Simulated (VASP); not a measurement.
Runs of VASP 6.6.1 on TiGa15N16 (a cell with a defect). The cell holds a defect, 32 atoms: a = 6.380 Å, b = 6.380 Å, c = 10.378 Å, α = 90.00°, β = 90.00°, γ = 120.00°. 

| task | spin | fixed moment (μB) | cell | gap on the mesh (eV) | moment (μB) | largest force (eV/Å) |
| --- | --- | --- | --- | --- | --- | --- |
| single point | collinear, ferromagnetic start | 1 | as given | - | 1.00 | 1.14 |
| single point | collinear, ferromagnetic start | - | as given | none | 0.89 | 1.08 |
| relaxation of the atoms | collinear, ferromagnetic start | - | atoms relaxed | none | 0.89 | 0.03 |
| single point | off | - | as given | none | - | (a) |

Alike in all rows: level PBEsol+U; potentials or basis VASP PAW PBE potentials, release 64 (Ti_sv, Ga_d, N); Ti d U = 3 eV; k mesh 3 × 3 × 2; cutoff (eV) 450; smearing gaussian 0.03 eV; the mesh is coarse, so values aren't converged.

Task: Estimate the missing entries.

Result: (a) 0.54.

Caveats: all runs use coarse meshes; the PAW data sets were made with another functional, which shifts forces and pressure a little; the cell's inner coordinates are idealised or old, which leaves forces on the atoms (some runs); the total moment is fixed, so each spin has its own Fermi level (some runs); U without spin polarisation on a metal has little footing (some runs).

A k mesh can miss the band edges, and the runs leave out spin-orbit coupling on Ga.

A gap of «none» marks a metal or a gap under the smearing width.

Wall-clock times with 32 atoms in the input: PBEsol+U single point (3 runs), 12 to 22 min each; PBEsol+U relaxation, 1.8 h. They ran on one MPI rank of Intel Xeon Platinum 8488C (Sapphire Rapids). Launch command: `mpirun -np 1 vasp_std > vasp.out`. Each time covers all that its run computed. The hosts were shared, so the times are rough.
